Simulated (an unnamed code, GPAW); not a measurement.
InF$_{3}$: GLLB-SC, run from Python

These are simulated results from GPAW 26.7.0, not measurements. The cell began as a measured structure and was relaxed with r2SCAN in plane waves (unnamed code). All runs are without spin polarisation.

Space group R-3c (No. 167), trigonal; a = 5.297 Å, c = 14.601 Å in the conventional setting, 14.78 Å³ an atom. Around In lie 6 F at 2.08 Å; around F lie 2 In at 2.08 Å.

GLLB-SC is a model potential. Its fundamental gap is the Kohn-Sham gap plus a derivative discontinuity, which the script evaluates at the band edges among the listed k points. Its total energy isn't variational and serves nothing here.

run.py reads:

```python
import json
from ase import Atoms
from gpaw import GPAW, PW, FermiDirac

atoms = Atoms(['In', 'In', 'F', 'F', 'F', 'F', 'F', 'F'],
              cell=[[2.64852434, 1.52912624, 4.86697074], [-2.64852434, 1.52912624, 4.86697074], [0.0, -3.05825248, 4.86697074]],
              scaled_positions=[[0.0, 0.0, 0.0], [0.5, 0.5, 0.5], [0.882921822, 0.617078178, 0.25], [0.25, 0.882921822, 0.617078178], [0.617078178, 0.25, 0.882921822], [0.117078178, 0.382921822, 0.75], [0.75, 0.117078178, 0.382921822], [0.382921822, 0.75, 0.117078178]],
              pbc=True)
calc = GPAW(mode=PW(400), xc='GLLBSC', kpts={'size': (4, 4, 4), 'gamma': True},
            occupations=FermiDirac(0.02), maxiter=100, legacy_gpaw=True, txt='gpaw.txt')
atoms.calc = calc
res = {'energy': atoms.get_potential_energy(force_consistent=True)}
res['electrons'] = calc.get_number_of_electrons()
res['k'] = calc.get_ibz_k_points().tolist()
res['levels'] = [calc.get_eigenvalues(kpt=i).tolist() for i in range(len(res['k']))]
points = [[0.0, 0.0, 0.0], [0.5, 0.5, 0.5], [0.767525, 0.232475, 0.5], [0.5, -0.232475, 0.232475], [0.5, 0.0, 0.0], [0.366237, -0.366237, 0.0], [0.633763, 0.0, 0.366237], [0.5, 0.0, 0.5], [0.0, 0.5, 0.5]]
bands = calc.fixed_density(kpts=points, symmetry='off', nbands=round(res['electrons']) // 2 + 6, convergence={'bands': -2}, txt='bands.txt')
res['points'] = [bands.get_eigenvalues(kpt=i).tolist() for i in range(len(points))]
homo, lumo = bands.get_homo_lumo()
potential = calc.hamiltonian.xc.response.calculate_discontinuity_potential(homo, lumo)
res['discontinuity'] = bands.hamiltonian.xc.response.calculate_discontinuity(potential)
json.dump(res, open('results.json', 'w'))
print('free energy (eV):', round(res['energy'], 5))
```

Command: `python run.py`.

The log gpaw.txt, trimmed of paths, versions and times, then the last line on the terminal. An iter line gives the energy in eV and the logarithms of the changes of orbitals (plane waves alone) and density (c: converged):

```
___ ___ ___ _ _ _
 |   |   |_  | | | |

 | | | | | . | | | |

 |__ |  _|___|_____|  26.7.0
 |___|_|

Input parameters:
  kpts: {gamma: True,
         size: (4, 4, 4)}
  maxiter: 100
  mode: {ecut: 400.0,
         name: pw}
  occupations: {fixmagmom: False,
                name: fermi-dirac,
                width: 0.02}
  xc: GLLBSC

System changes: positions, numbers, cell, pbc, initial_charges, initial_magmoms

Initialize ...

species:
  In:
    name:    Indium
    Z:       49.0
    valence: 13
    core:    36
    charge:  0.0  # [|e|]
    compensation charges:
      type: gauss
      rc: 0.36  # [Å]
      lmax: 2
    cutoffs:
      filter: 2.09  # [Å]
      core: 2.48  # [Å]
    projectors
    | kind |    occ | energy [eV] | rcut [Å] |

    |------|--------|-------------|----------|

    |   5s |  2.000 |      -8.515 |    1.185 |

    |   5p |  1.000 |      -2.998 |    1.244 |

    |   4d | 10.000 |     -19.723 |    1.148 |

    |    s |        |      18.697 |    1.185 |

    |    p |        |      24.213 |    1.244 |

    |    d |        |       7.489 |    1.148 |

    Using partial waves for In as LCAO basis

  F:
    name:    Fluorine
    Z:       9.0
    valence: 7
    core:    2
    charge:  0.0  # [|e|]
    compensation charges:
      type: gauss
      rc: 0.20  # [Å]
      lmax: 2
    cutoffs:
      filter: 1.14  # [Å]
      core: 0.74  # [Å]
    projectors
    | kind |    occ | energy [eV] | rcut [Å] |

    |------|--------|-------------|----------|

    |   2s |  2.000 |     -36.122 |    0.635 |

    |   2p |  5.000 |     -16.598 |    0.635 |

    |    s |        |      -8.911 |    0.635 |

    |    p |        |      10.613 |    0.635 |

    |    d |        |       0.000 |    0.635 |

    Using partial waves for F as LCAO basis

Reference energy: -336038.122678  # eV

Spin-paired calculation

Convergence criteria:
 Maximum [total energy] change in last 3 cyles: 0.0005 eV / valence electron
 Maximum integral of absolute [dens]ity change: 0.0001 electrons / valence electron
 Maximum integral of absolute [eigenst]ate change: 4e-08 eV^2 / valence electron
 Maximum number of scf [iter]ations: 100
 (Square brackets indicate name in SCF output, whereas a 'c' in
 the SCF output indicates the quantity has converged.)

Symmetries present (total): 2

  ( 1  0  0)  (-1  0  0)
  ( 0  1  0)  ( 0 -1  0)
  ( 0  0  1)  ( 0  0 -1)

64 k-points: 4 x 4 x 4 Monkhorst-Pack grid + [1/8,1/8,1/8]
36 k-points in the irreducible part of the Brillouin zone
       k-points in crystal coordinates                weights
   0:     0.00000000    0.00000000    0.00000000          1/64
   1:     0.00000000    0.00000000    0.25000000          2/64
   2:     0.00000000    0.00000000    0.50000000          1/64
   3:     0.00000000    0.25000000   -0.25000000          2/64
   4:     0.00000000    0.25000000    0.00000000          2/64
   5:     0.00000000    0.25000000    0.25000000          2/64
   6:     0.00000000    0.25000000    0.50000000          2/64
   7:     0.00000000    0.50000000    0.00000000          1/64
   8:     0.00000000    0.50000000    0.25000000          2/64
   9:     0.00000000    0.50000000    0.50000000          1/64
          ...
  35:     0.50000000    0.50000000    0.50000000          1/64

Wave functions: Plane wave expansion
  Cutoff energy: 400.000 eV
  Number of coefficients (min, max): 2122, 2165
  Pulay-stress correction: 0.000000 eV/Ang^3 (de/decut=0.000000)
  Using FFTW library
  ScaLapack parameters: grid=1x1, blocksize=None
  Wavefunction extrapolation:
    Improved wavefunction reuse through dual PAW basis

Occupation numbers: Fermi-Dirac:
  width: 0.0200  # eV

Eigensolver
   Davidson(niter=2)

Densities:
  Coarse grid: 27*27*27 grid
  Fine grid: 54*54*54 grid
  Total Charge: 0.000000

Density mixing:
  Method: separate
  Backend: msr1
  Linear mixing parameter: 0.05
  old densities: 10
  Width of damping distribution: 1.1
  Damping of long wavelength oscillations: 20

Hamiltonian:
  XC and Coulomb potentials evaluated on a 54*54*54 grid
  Using the GLLBSC Exchange-Correlation functional
  External potential:
    NoExternalPotential

XC parameters: GLLBSC functional being used consists of
  -----------------------------------------------------------------------
  | Weight | Module     | Description                                   |

  -----------------------------------------------------------------------
  |  1.000 | SCREENING  | GGA_X_PBE_SOL with 2 nearest neighbor stencil |

  |  1.000 | RESPONSE   | eps=0.0500 eV                                 |

  |  1.000 | XC         | GGA_C_PBE_SOL with 2 nearest neighbor stencil |

  -----------------------------------------------------------------------

Total number of cores used: 1

Number of atoms: 8
Number of atomic orbitals: 42
Number of bands in calculation: 42
Number of valence electrons: 68
Bands to converge: occupied

... initialized

Initializing position-dependent things.

Density initialized from atomic densities
Creating initial wave functions:
  42 bands from LCAO basis set
Positions:
   0 In     0.000000    0.000000    0.000000    ( 0.0000,  0.0000,  0.0000)
   1 In     0.000000    0.000000    7.300456    ( 0.0000,  0.0000,  0.0000)
   2 F      0.704093    1.529126    8.517199    ( 0.0000,  0.0000,  0.0000)
   3 F     -1.676309   -0.154800    8.517199    ( 0.0000,  0.0000,  0.0000)
   4 F      0.972215   -1.374326    8.517199    ( 0.0000,  0.0000,  0.0000)
   5 F     -0.704093   -1.529126    6.083713    ( 0.0000,  0.0000,  0.0000)
   6 F      1.676309    0.154800    6.083713    ( 0.0000,  0.0000,  0.0000)
   7 F     -0.972215    1.374326    6.083713    ( 0.0000,  0.0000,  0.0000)

Unit cell:
           periodic     x           y           z      points  spacing
  1. axis:    yes    2.648524    1.529126    4.866971    27     0.1621
  2. axis:    yes   -2.648524    1.529126    4.866971    27     0.1621
  3. axis:    yes    0.000000   -3.058252    4.866971    27     0.1621

  Lengths:   5.748070   5.748070   5.748070
  Angles:   54.873296  54.873296  54.873296

Effective grid spacing dv^(1/3) = 0.1818

iter:   1   -48.834868
iter:   2   -40.482636   -1.13  -1.02
iter:   3   -34.448593   -1.05  -1.09
iter:   4   -30.230454   -0.99  -1.32
iter:   5   -30.043413   -1.90  -1.61
iter:   6   -28.935091   -2.48  -1.98
iter:   7   -28.902159   -3.65  -2.65
iter:   8   -29.013320   -4.04  -2.86
iter:   9   -28.979404   -5.46  -3.32
iter:  10   -28.966152   -5.79  -3.65
iter:  11   -28.962812c  -6.60  -4.10c
iter:  12   -28.959674c  -6.94  -4.43c
iter:  13   -28.959348c  -7.89c -5.43c

Converged after 13 iterations.

Energy contributions relative to reference atoms: (reference = -336038.122678)

Kinetic:        +48.584715
Potential:      -31.775964
External:        +0.000000
XC:             -47.519428
Entropy (-ST):   -0.000000
Local:           +1.751328
SIC:             +0.000000
--------------------------
Free energy:    -28.959348
Extrapolated:   -28.959348

GLLBSC response reference energy: -4.78789 eV (from HOMO)

Showing only first 2 kpts
 Kpt  Band  Eigenvalues  Occupancy
  0    32     -4.79358    2.00000
  0    33     -4.79318    2.00000
  0    34      0.95214    0.00000
  0    35      6.25580    0.00000

  1    32     -5.01551    2.00000
  1    33     -4.97342    2.00000
  1    34      1.70403    0.00000
  1    35      5.23832    0.00000

Fermi level: -3.12485

Gap: 5.740 eV
Transition (v -> c):
  (s=0, k=33, n=33, [0.50, 0.50, 0.00]) -> (s=0, k=0, n=34, [0.00, 0.00, 0.00])
Direct/indirect transitions are different
Direct gap: 5.745 eV
Transition at: (s=0, k=0, n=33, [0.00, 0.00, 0.00])

free energy (eV): -28.95935
```

The gap in the log is over the mesh alone; results.json adds the listed points. GLLB-SC gives a gap of 7.91 eV (5.740 eV Kohn-Sham over the listed points plus 2.167 eV discontinuity). On the same cell, plane-wave PBE (unnamed code, 6×6×6 k points and the special points) gives a gap of 4.33 eV and r2SCAN a gap of 5.13 eV; on shared hosts these took about 20 and 44 core-seconds on the 8-atom cell. Semilocal gaps usually lie below measured ones.

Spin-orbit coupling is left out, which matters wherever the heavy atoms make up the band edges.
